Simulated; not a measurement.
Runs of the program on TlCu2S2 (Thalcusite). Symmetry: I4/mmm, No. 139, tetragonal system. The conventional cell has a = 3.777 Å, b = 3.777 Å, c = 13.379 Å, α = 90.00°, β = 90.00°, γ = 90.00°. Tl (site symmetry 4/mmm) is surrounded by 8 S at 3.26 Å. Around Cu (site symmetry -4m2) lie 4 S at 2.39 Å and 4 Cu at 2.67 Å. Around S (site symmetry 4mm) lie 4 Cu at 2.39 Å.

| task | level | cell | cutoff (eV) | target pressure (GPa) | points for each segment of the path | gap on the mesh (eV) | pressure (GPa) | largest force (eV/Å) |
| --- | --- | --- | --- | --- | --- | --- | --- | --- |
| relaxation of cell and atoms | LDA | relaxed to 10 GPa | 420 | 10 | - | none | 10.0 | - |
| relaxation of cell and atoms | LDA | relaxed | 420 | - | - | none | 0.0 | - |
| band structure | BLYP | as given | 420 | - | 14 | none | 4.8 | (a) |
| relaxation of cell and atoms | LDA | relaxed to 2 GPa | 420 | 2 | - | none | 2.0 | - |
| band structure | r2SCAN | as given | 500 | - | 14 | none | -2.2 | 0.97 |
| relaxation of cell and atoms | LDA | relaxed to 20 GPa | 420 | 20 | - | none | 20.0 | - |
| relaxation of cell and atoms | LDA | relaxed to 5 GPa | 420 | 5 | - | none | 5.0 | - |

Alike in all rows: potentials or basis built-in PAW; no spin polarisation; k mesh 7 × 7 × 7; smearing fermi-dirac 0.05 eV.

Fill in the values left out.

(a) 0.50.

Caveats: the run has no spin polarisation; the PAW data sets come from PBE, with cores solved anew for the run's functional, which leaves a small shift of forces and pressure; the plane-wave basis is chosen anew once the cell has moved, so the energies of steps on either side of that aren't comparable (some runs); spin-orbit coupling is left out, which moves the levels of the heavy elements (some runs).

A k mesh can miss the band edges, and the runs leave out spin-orbit coupling on Tl.

A gap of «none» marks a metal or a gap under the smearing width.

Runs at the PBE level aren't shown here.

Wall-clock times with 5 atoms in the input: BLYP band structure, 20 s; LDA cell relaxation (5 runs), 29 to 41 s each; r2SCAN band structure, 31 s. They ran on 2 threads of Arm Neoverse V1. Launch command: `dft run input.yaml --threads 2 --pin off --max-ram 5632MiB --backend cpu --events-out ev --progress --plain --runs-dir out`. Each time covers all that its run computed. The hosts were shared with other jobs. The program was a development build.
